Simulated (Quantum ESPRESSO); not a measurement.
# CaMn2P2 (P-3m1) in Quantum ESPRESSO: notebook

Runs on CaMn2P2. Level: PBE. Tasks: single point, equation of state, band structure.

All numbers are computed with Quantum ESPRESSO 7.5; they aren't measurements. Logs are shortened: lines on timing, memory, paths and dates and some standing lists are left out, and cuts for length are marked.

**The experiment to reproduce.**

From “First-order transitions at the Neel temperatures of trigonal SrMn2P2 and CaMn2P2 single crystals containing corrugated-honeycomb Mn sublattices”, 2021, arxiv:2105.02394, for a bulk crystal of CaMn2P2: band gap 0.088 ± 0.001 eV (from transport).

The results are compared with them further down.

**1. Starting point**

It takes space group P-3m1 (No. 164, trigonal). Conventional cell: a = 3.795 Å, b = 3.795 Å, c = 6.782 Å, α = 90.00°, β = 90.00°, γ = 120.00°. Around Mn (site symmetry 3m) lie 4 P at 2.27 to 2.30 Å. Ca (site symmetry -3m) is surrounded by 6 P at 2.91 Å. P (site symmetry 3m) has 4 Mn at 2.27 to 2.30 Å as nearest neighbours.

The cell is a database's computed one.

**2. Single point, PBE, collinear spin, ferromagnetic start, 15.90 Å³/atom**

pw.in reads:

```
&CONTROL
  calculation = 'scf'
  prefix = 'pwscf'
  outdir = './tmp'
  pseudo_dir = './pseudo'
  tprnfor = .true.
  tstress = .true.
  disk_io = 'nowf'
/
&SYSTEM
  ibrav = 0
  nat = 5
  ntyp = 3
  ecutwfc = 45
  ecutrho = 360
  nbnd = 37
  occupations = 'smearing'
  smearing = 'fd'
  degauss = 0.00367493
  nspin = 2
  starting_magnetization(1) = 0.2667
  starting_magnetization(2) = 0
  starting_magnetization(3) = 0
/
&ELECTRONS
  conv_thr = 1d-09
  electron_maxstep = 120
  mixing_beta = 0.3
/
ATOMIC_SPECIES
Mn    54.9380 mn_pbe_v1.5.uspp.F.UPF
Ca    40.0780 ca_pbe_v1.uspp.F.UPF
P     30.9738 p_pbe_v1.5.uspp.F.UPF
CELL_PARAMETERS angstrom
   3.7170930997    0.0000000000    0.0000000000
  -1.8585465499    3.2190970526    0.0000000000
   0.0000000000    0.0000000000    6.6433022153
ATOMIC_POSITIONS crystal
Mn     0.6666666667    0.3333333333    0.3833500000
Mn     0.3333333333    0.6666666667    0.6166500000
Ca     0.0000000000    0.0000000000    0.0000000000
P      0.3333333333    0.6666666667    0.2819950000
P      0.6666666667    0.3333333333    0.7180050000
K_POINTS automatic
8 8 4 0 0 0
```

Potentials or basis: GBRV 1.5 PBE.

Started as:

```
$ OMP_NUM_THREADS=1 mpirun -n 2 pw.x -nk 2 -in pw.in > pw.out
```

pw.out:

```text
This program is part of the open-source Quantum ESPRESSO suite
     for quantum simulation of materials; please cite
[... 6 lines left out ...]
     using ibrav=0 with symmetry is DISCOURAGED, use correct ibrav instead

     K-points division:     npool     =       2
     Subspace diagonalization in iterative solution of the eigenvalue problem:
     a serial algorithm will be used

     G-vector sticks info
     --------------------
     sticks:   dense  smooth     PW     G-vecs:    dense   smooth      PW
     Sum        1237     595    187                61971    21791    3575

     Using Slab Decomposition

     bravais-lattice index     =            0
     lattice parameter (alat)  =       7.0243  a.u.
     unit-cell volume          =     536.4363 (a.u.)^3
     number of atoms/cell      =            5
     number of atomic types    =            3
     number of electrons       =        50.00
     number of Kohn-Sham states=           37
     kinetic-energy cutoff     =      45.0000  Ry
     charge density cutoff     =     360.0000  Ry
     scf convergence threshold =      1.0E-09
     mixing beta               =       0.3000
     number of iterations used =            8  plain     mixing
     Exchange-correlation=  SLA  PW   PBX  PBC
                           (   1   4   3   4   0   0   0)

     celldm(1)=   7.024288  celldm(2)=   0.000000  celldm(3)=   0.000000
     celldm(4)=   0.000000  celldm(5)=   0.000000  celldm(6)=   0.000000

     crystal axes: (cart. coord. in units of alat)
               a(1) = (   1.000000   0.000000   0.000000 )
               a(2) = (  -0.500000   0.866025   0.000000 )
               a(3) = (   0.000000   0.000000   1.787231 )

     reciprocal axes: (cart. coord. in units 2 pi/alat)
               b(1) = (  1.000000  0.577350 -0.000000 )
               b(2) = (  0.000000  1.154701  0.000000 )
               b(3) = (  0.000000 -0.000000  0.559525 )

     PseudoPot. # 1 for Mn read from file:
     mn_pbe_v1.5.uspp.F.UPF
     Pseudo is Ultrasoft + core correction, Zval = 15.0
     Generated by new atomic code, or converted to UPF format
     Using radial grid of  859 points,  6 beta functions with:
                l(1) =   0
                l(2) =   0
                l(3) =   1
                l(4) =   1
                l(5) =   2
                l(6) =   2
     Q(r) pseudized with  8 coefficients,  rinner =    0.950   0.950   0.950
                                                       0.950   0.950

     PseudoPot. # 2 for Ca read from file:
     ca_pbe_v1.uspp.F.UPF
     Pseudo is Ultrasoft + core correction, Zval = 10.0
     Generated by new atomic code, or converted to UPF format
     Using radial grid of  845 points,  6 beta functions with:
                l(1) =   0
                l(2) =   0
                l(3) =   1
                l(4) =   1
                l(5) =   2
                l(6) =   2
     Q(r) pseudized with  8 coefficients,  rinner =    1.500   1.500   1.500
                                                       1.500   1.500

     PseudoPot. # 3 for P  read from file:
     p_pbe_v1.5.uspp.F.UPF
     Pseudo is Ultrasoft + core correction, Zval =  5.0
     Generated by new atomic code, or converted to UPF format
     Using radial grid of  903 points,  6 beta functions with:
                l(1) =   0
                l(2) =   0
                l(3) =   1
                l(4) =   1
                l(5) =   2
                l(6) =   2
     Q(r) pseudized with  8 coefficients,  rinner =    1.300   1.300   1.300
                                                       1.300   1.300

     atomic species   valence    mass     pseudopotential
     Mn               15.00    54.93800     Mn( 1.00)
     Ca               10.00    40.07800     Ca( 1.00)
     P                 5.00    30.97380     P ( 1.00)

     Starting magnetic structure
     atomic species   magnetization
     Mn              0.267
     Ca              0.000
     P               0.000

     12 Sym. Ops., with inversion, found

   Cartesian axes

     site n.     atom                  positions (alat units)
         1        Mn     tau(   1) = (   0.5000000   0.2886751   0.6851348  )
         2        Mn     tau(   2) = (  -0.0000000   0.5773503   1.1020957  )
         3        Ca     tau(   3) = (   0.0000000   0.0000000   0.0000000  )
         4        P      tau(   4) = (  -0.0000000   0.5773503   0.5039901  )
         5        P      tau(   5) = (   0.5000000   0.2886751   1.2832404  )

     number of k points=    35  Fermi-Dirac smearing, width (Ry)=  0.0037
                       cart. coord. in units 2pi/alat
        k(    1) = (   0.0000000   0.0000000   0.0000000), wk =   0.0039062
        k(    2) = (   0.0000000   0.0000000   0.1398812), wk =   0.0078125
        k(    3) = (   0.0000000   0.0000000  -0.2797625), wk =   0.0039062
        k(    4) = (   0.0000000   0.1443376   0.0000000), wk =   0.0234375
        k(    5) = (   0.0000000   0.1443376   0.1398812), wk =   0.0234375
        k(    6) = (   0.0000000   0.1443376  -0.2797625), wk =   0.0234375
[... 27 lines left out ...]
        k(   34) = (  -0.1250000   0.3608439  -0.1398812), wk =   0.0468750
        k(   35) = (  -0.1250000   0.5051815  -0.1398812), wk =   0.0468750

     Dense  grid:    61971 G-vectors     FFT dimensions: (  45,  45,  75)

     Smooth grid:    21791 G-vectors     FFT dimensions: (  30,  30,  54)

     Check: negative core charge=   -0.000009
     Generating pointlists ...
     new r_m :   0.2467 (alat units)  1.7330 (a.u.) for type    1
     new r_m :   0.3161 (alat units)  2.2206 (a.u.) for type    2
     new r_m :   0.2467 (alat units)  1.7330 (a.u.) for type    3

     Initial potential from superposition of free atoms

     starting charge      48.9941, renormalised to      50.0000
     Starting wfcs are   44 randomized atomic wfcs

     Self-consistent Calculation

     iteration #  1     ecut=    45.00 Ry     beta= 0.30
     Davidson diagonalization with overlap
     ethr =  1.00E-02,  avg # of iterations =  3.6

     total energy              =    -528.18253219 Ry
     estimated scf accuracy    <       1.75746949 Ry
[... 144 lines left out ...]
     iteration # 16     ecut=    45.00 Ry     beta= 0.30
     Davidson diagonalization with overlap
     ethr =  1.24E-11,  avg # of iterations =  3.6

     Magnetic moment per site  (integrated on atomic sphere of radius R)
     atom   1 (R=0.247)  charge= 12.7884  magn=  1.6744
     atom   2 (R=0.247)  charge= 12.7884  magn=  1.6744
     atom   3 (R=0.316)  charge=  8.3417  magn= -0.0031
     atom   4 (R=0.247)  charge=  2.6081  magn= -0.0675
     atom   5 (R=0.247)  charge=  2.6081  magn= -0.0675

     End of self-consistent calculation

 ------ SPIN UP ------------

          k = 0.0000 0.0000 0.0000 (  2721 PWs)   bands (ev):

   -68.1554 -68.1201 -37.0443 -37.0443 -36.9598 -36.9598 -36.7704 -36.6849
   -28.3337  -9.4793  -9.3262  -9.3262  -0.4413   1.0414   6.5096   7.6724
     7.6724   7.8414   8.0265   8.0265   9.9160   9.9160  10.7657  11.2006
    11.2006  13.4624  13.4624  13.9912  14.5668  14.9490  14.9490  15.6566
    15.6566  16.1591  16.6083  16.6083  17.1069
[... 83 lines left out ...]
   -68.1461 -68.1287 -37.0549 -37.0451 -36.9928 -36.9526 -36.7360 -36.6971
   -28.3153  -9.5319  -9.4252  -9.3709   0.8268   1.4181   6.3120   6.6079
     7.9122   8.2599   8.5401   8.7139   9.5633   9.7833  10.2468  10.4887
    10.8125  11.3834  11.6638  11.7451  12.9846  14.0414  14.6961  16.1114
    16.8408  17.0898  17.2620  17.4849  17.9121

          k = 0.0000-0.5774 0.0000 (  2712 PWs)   bands (ev):

   -68.1433 -68.1315 -37.0565 -37.0446 -36.9985 -36.9515 -36.7277 -36.7021
   -28.3121  -9.5664  -9.4153  -9.3784   1.1650   1.4175   6.2395   6.6699
     7.7281   8.3020   8.6239   8.9220   9.5931   9.7053   9.9989  10.5132
    11.0246  11.0915  11.1565  11.2707  12.2100  13.5984  15.3434  17.0494
    17.0547  17.6034  17.8556  18.0216  18.5127

          k = 0.0000-0.5774 0.1399 (  2720 PWs)   bands (ev):

   -68.1433 -68.1315 -37.0566 -37.0445 -36.9985 -36.9515 -36.7277 -36.7021
   -28.3121  -9.5661  -9.4154  -9.3784   1.0981   1.5022   6.2057   6.5373
     7.8133   8.3519   8.6356   8.8858   9.5589   9.7892  10.0008  10.4139
    11.0111  11.0528  11.1232  11.4481  12.5153  13.8207  14.9834  16.5810
    17.2570  17.3113  17.6160  17.9013  18.1514

          k = 0.0000-0.5774-0.2798 (  2728 PWs)   bands (ev):

   -68.1433 -68.1315 -37.0565 -37.0446 -36.9985 -36.9515 -36.7277 -36.7022
   -28.3121  -9.5659  -9.4155  -9.3784   1.0516   1.5671   6.1401   6.4644
     7.8685   8.4138   8.6461   8.8365   9.5254   9.8615  10.0217  10.3530
    10.9905  11.0113  11.1032  11.5481  13.0662  14.0715  14.3683  16.5015
    16.7883  17.0240  17.6224  17.8243  18.0773
[... 139 lines left out ...]
   -68.1461 -68.1287 -37.0549 -37.0451 -36.9927 -36.9526 -36.7360 -36.6971
   -28.3153  -9.5322  -9.4249  -9.3708   0.8565   1.3628   6.4309   6.7882
     7.7069   8.1982   8.5240   8.7682   9.5889   9.8416  10.0764  10.4460
    10.8572  11.2932  11.7706  11.9291  12.2745  13.6914  15.3298  16.1166
    17.2330  17.5698  17.6220  18.1054  18.5636

          k =-0.1250 0.3608-0.1399 (  2739 PWs)   bands (ev):

   -68.1477 -68.1273 -37.0557 -37.0426 -36.9899 -36.9530 -36.7409 -36.6946
   -28.3175  -9.4949  -9.4320  -9.3784   0.6524   1.3293   6.6686   6.8680
     7.7455   8.0385   8.3788   8.6303   9.5280   9.9139  10.1854  10.5399
    10.7912  11.3961  11.9572  12.2600  12.5714  13.6746  15.4969  15.7848
    17.0200  17.1356  17.8377  18.1935  19.0205

          k =-0.1250 0.5052-0.1399 (  2722 PWs)   bands (ev):

   -68.1433 -68.1315 -37.0595 -37.0397 -37.0010 -36.9509 -36.7278 -36.7019
   -28.3121  -9.5468  -9.4157  -9.3983   1.1173   1.4572   6.3938   6.7225
     7.7532   8.1452   8.5836   8.8225   9.4281   9.7592  10.0136  10.3933
    10.7003  10.9608  11.4350  11.7296  12.3607  13.6150  15.4570  16.2863
    16.9795  17.6491  17.9079  18.3823  18.5753

 ------ SPIN DOWN ----------

          k = 0.0000 0.0000 0.0000 (  2721 PWs)   bands (ev):

   -66.1392 -66.1011 -35.0286 -34.9737 -34.9737 -34.9361 -34.8806 -34.8806
   -28.3359  -9.4916  -9.3238  -9.3238  -0.4217   1.0561   6.5621   8.4934
     8.5180   8.5180   8.7563   8.7563  11.0308  11.0308  12.3813  12.6623
    12.6623  14.1560  14.3921  14.3921  15.2137  15.6725  15.6725  15.7165
    15.7165  16.2394  17.0732  17.0732  17.8306
[... 83 lines left out ...]
   -66.1291 -66.1104 -35.0327 -35.0212 -34.9855 -34.9027 -34.8763 -34.8728
   -28.3175  -9.5301  -9.4371  -9.3686   0.8273   1.4138   6.6094   6.8449
     8.4587   8.8131   8.9156   9.1935  10.7140  10.7941  11.3068  11.9783
    12.3341  12.8235  12.9566  13.2646  13.8758  14.9621  15.3007  16.4426
    17.0185  17.2861  17.4109  17.9062  18.2841

          k = 0.0000-0.5774 0.0000 (  2712 PWs)   bands (ev):

   -66.1261 -66.1134 -35.0309 -35.0292 -34.9873 -34.8999 -34.8751 -34.8716
   -28.3144  -9.5646  -9.4272  -9.3762   1.1643   1.4082   6.4258   6.9734
     8.2128   8.7731   8.8538   9.4070  10.5366  10.7705  11.4033  12.0083
    12.1398  12.4982  12.7147  12.7462  13.4170  14.5464  15.9942  17.3971
    17.4205  17.6046  18.0339  18.1170  18.8628

          k = 0.0000-0.5774 0.1399 (  2720 PWs)   bands (ev):

   -66.1261 -66.1134 -35.0309 -35.0292 -34.9873 -34.8999 -34.8751 -34.8716
   -28.3144  -9.5644  -9.4273  -9.3762   1.0944   1.4957   6.4138   6.7796
     8.3646   8.8114   8.9198   9.3395  10.6680  10.7327  11.3642  11.7202
    12.4263  12.5072  12.7255  12.8198  13.5614  14.7705  15.6091  17.0785
    17.4551  17.6176  17.6923  18.1278  18.3370

          k = 0.0000-0.5774-0.2798 (  2728 PWs)   bands (ev):

   -66.1261 -66.1134 -35.0309 -35.0293 -34.9873 -34.8999 -34.8751 -34.8716
   -28.3144  -9.5641  -9.4274  -9.3762   1.0464   1.5617   6.3754   6.6543
     8.4678   8.8452   9.0245   9.2324  10.6967  10.8278  11.3574  11.5700
    12.3810  12.4989  12.8663  12.8997  13.9063  15.0311  15.0558  16.9538
    17.0704  17.3693  17.6218  18.1014  18.4776
[... 139 lines left out ...]
   -66.1291 -66.1104 -35.0327 -35.0212 -34.9855 -34.9027 -34.8763 -34.8728
   -28.3175  -9.5303  -9.4368  -9.3686   0.8594   1.3568   6.7515   7.0527
     8.1063   8.8104   8.8187   9.2980  10.7409  10.8112  11.0875  12.0651
    12.3989  12.8664  12.9732  13.2202  13.3908  14.5780  15.9487  16.4356
    17.2650  17.8435  17.9510  18.4305  18.6605

          k =-0.1250 0.3608-0.1399 (  2739 PWs)   bands (ev):

   -66.1308 -66.1088 -35.0325 -35.0156 -34.9858 -34.9035 -34.8786 -34.8730
   -28.3198  -9.4930  -9.4439  -9.3762   0.6574   1.3266   7.0469   7.1833
     8.0632   8.6002   8.8663   9.0825  10.6518  10.9748  11.1610  12.1569
    12.3788  12.8918  13.1873  13.4967  13.7192  14.6218  15.7620  16.3022
    17.1485  17.3553  17.9521  18.3852  19.3646

          k =-0.1250 0.5052-0.1399 (  2722 PWs)   bands (ev):

   -66.1261 -66.1134 -35.0321 -35.0266 -34.9897 -34.8974 -34.8776 -34.8707
   -28.3144  -9.5450  -9.4275  -9.3962   1.1155   1.4497   6.6441   6.9601
     8.1808   8.5860   8.9247   9.1514  10.5228  10.8832  11.1755  11.7532
    12.3540  12.5780  12.8431  13.1289  13.4201  14.6964  15.9689  16.5649
    17.2228  17.7185  18.1611  18.6254  18.7126

     the Fermi energy is    11.8980 ev

!    total energy              =    -528.62820360 Ry
     estimated scf accuracy    <          5.7E-10 Ry
     smearing contrib. (-TS)   =      -0.00181261 Ry
     internal energy E=F+TS    =    -528.62639099 Ry

     The total energy is F=E-TS. E is the sum of the following terms:
     one-electron contribution =    -330.49727281 Ry
     hartree contribution      =     185.59942098 Ry
     xc contribution           =     -77.30207500 Ry
     ewald contribution        =    -306.42646416 Ry

     total magnetization       =     3.49 Bohr mag/cell
     absolute magnetization    =     3.97 Bohr mag/cell

     convergence has been achieved in  16 iterations

     Forces acting on atoms (cartesian axes, Ry/au):

     atom    1 type  1   force =     0.00000000    0.00000000   -0.00566430
     atom    2 type  1   force =     0.00000000    0.00000000    0.00566430
     atom    3 type  2   force =     0.00000000   -0.00000000    0.00000000
     atom    4 type  3   force =    -0.00000000    0.00000000   -0.01158547
     atom    5 type  3   force =     0.00000000    0.00000000    0.01158547

     Total force =     0.018238     Total SCF correction =     0.000063

     Computing stress (Cartesian axis) and pressure

          total   stress  (Ry/bohr**3)                   (kbar)     P=       63.44
   0.00041903   0.00000000  -0.00000000           61.64        0.00       -0.00
   0.00000000   0.00041903  -0.00000000            0.00       61.64       -0.00
   0.00000000   0.00000000   0.00045581            0.00        0.00       67.05

=------------------------------------------------------------------------------=
   JOB DONE.
=------------------------------------------------------------------------------=
```

Run time: 99 s. Hardware: 2 MPI ranks of Arm Neoverse V2, shared host; peak memory 0.48 GiB.

What came out:

| Quantity | Value |
| --- | --- |
| Free energy | -7192.3531 eV |
| Pressure | 6.3 GPa |
| Largest force | 0.298 eV/Å |
| Band gap on the k mesh | none (metal or under the smearing width) |
| Net moment | 3.49 μB per cell |
| Absolute moment | 3.97 μB per cell |
| Site moments | Mn +1.67; Ca -0.00; P -0.07 μB |
| Valence electrons inside the program's atomic spheres | Mn 12.79; Ca 8.34; P 2.61 |

Caveat: only a ferromagnetic start was run, and an antiferromagnetic order may lie lower in energy.

**3. Single point, PBE, collinear spin, ferromagnetic start, 16.24 Å³/atom**

Edit pw.in of step 2 so:

```diff
@@ -34,5 +34,5 @@
 CELL_PARAMETERS angstrom
-   3.7170930997    0.0000000000    0.0000000000
-  -1.8585465499    3.2190970526    0.0000000000
-   0.0000000000    0.0000000000    6.6433022153
+   3.7432706742    0.0000000000    0.0000000000
+  -1.8716353371    3.2417674971    0.0000000000
+   0.0000000000    0.0000000000    6.6900875751
 ATOMIC_POSITIONS crystal
```

Potentials or basis: GBRV 1.5 PBE.

Started as:

```
$ OMP_NUM_THREADS=1 mpirun -n 2 pw.x -nk 2 -in pw.in > pw.out
```

Wall time 97 s (2 MPI ranks of Arm Neoverse V2, shared host); peak memory 0.48 GiB.

It converged, with:

```yaml
Free_energy: -7192.4069 eV
Pressure: 3.7 GPa
Largest_force: 0.168 eV/Å
Band_gap_on_the_k_mesh: none (metal or under the smearing width)
Net_moment: 3.60 μB per cell
Absolute_moment: 4.10 μB per cell
Site_moments: Mn +1.73; Ca -0.00; P -0.07 μB
Valence_electrons_inside_the_program's_atomic_spheres: Mn 12.81; Ca 8.35; P 2.64
```

Caveat: only a ferromagnetic start was run, and an antiferromagnetic order may lie lower in energy.

**4. Single point, PBE, collinear spin, ferromagnetic start, 16.57 Å³/atom**

Edit pw.in of step 3 so:

```diff
@@ -34,5 +34,5 @@
 CELL_PARAMETERS angstrom
-   3.7432706742    0.0000000000    0.0000000000
-  -1.8716353371    3.2417674971    0.0000000000
-   0.0000000000    0.0000000000    6.6900875751
+   3.7690871498    0.0000000000    0.0000000000
+  -1.8845435749    3.2641252208    0.0000000000
+   0.0000000000    0.0000000000    6.7362275682
 ATOMIC_POSITIONS crystal
```

Started as:

```
$ OMP_NUM_THREADS=1 mpirun -n 2 pw.x -nk 2 -in pw.in > pw.out
```

Wall time 98 s (2 MPI ranks of Arm Neoverse V2, shared host); peak memory 0.5 GiB.

The run converged. Its results:

* Free energy: -7192.4348 eV
* Pressure: 1.5 GPa
* Largest force: 0.066 eV/Å
* Band gap on the k mesh: none (metal or under the smearing width)
* Net moment: 3.75 μB per cell
* Absolute moment: 4.27 μB per cell
* Site moments: Mn +1.81; Ca -0.00; P -0.08 μB
* Valence electrons inside the program's atomic spheres: Mn 12.83; Ca 8.35; P 2.66

Caveat: only a ferromagnetic start was run, and an antiferromagnetic order may lie lower in energy.

**5. Single point, PBE, collinear spin, ferromagnetic start, 16.91 Å³/atom**

Edit pw.in of step 4 so:

```diff
@@ -34,5 +34,5 @@
 CELL_PARAMETERS angstrom
-   3.7690871498    0.0000000000    0.0000000000
-  -1.8845435749    3.2641252208    0.0000000000
-   0.0000000000    0.0000000000    6.7362275682
+   3.7945547274    0.0000000000    0.0000000000
+  -1.8972773637    3.2861807900    0.0000000000
+   0.0000000000    0.0000000000    6.7817440000
 ATOMIC_POSITIONS crystal
```

Started as:

```
$ OMP_NUM_THREADS=1 mpirun -n 2 pw.x -nk 2 -in pw.in > pw.out
```

Wall time 1.7 min (2 MPI ranks of Arm Neoverse V2, shared host); peak memory 0.5 GiB.

Results (log left out):

| Item | Value |
| --- | --- |
| Free energy | -7192.4414 eV |
| Pressure | -0.4 GPa |
| Largest force | 0.035 eV/Å |
| Band gap on the k mesh | none (metal or under the smearing width) |
| Net moment | 3.94 μB per cell |
| Absolute moment | 4.48 μB per cell |
| Site moments | Mn +1.90; Ca -0.00; P -0.08 μB |
| Valence electrons inside the program's atomic spheres | Mn 12.85; Ca 8.36; P 2.69 |

Caveat: only a ferromagnetic start was run, and an antiferromagnetic order may lie lower in energy.

(Continued in part 2 of 2.)
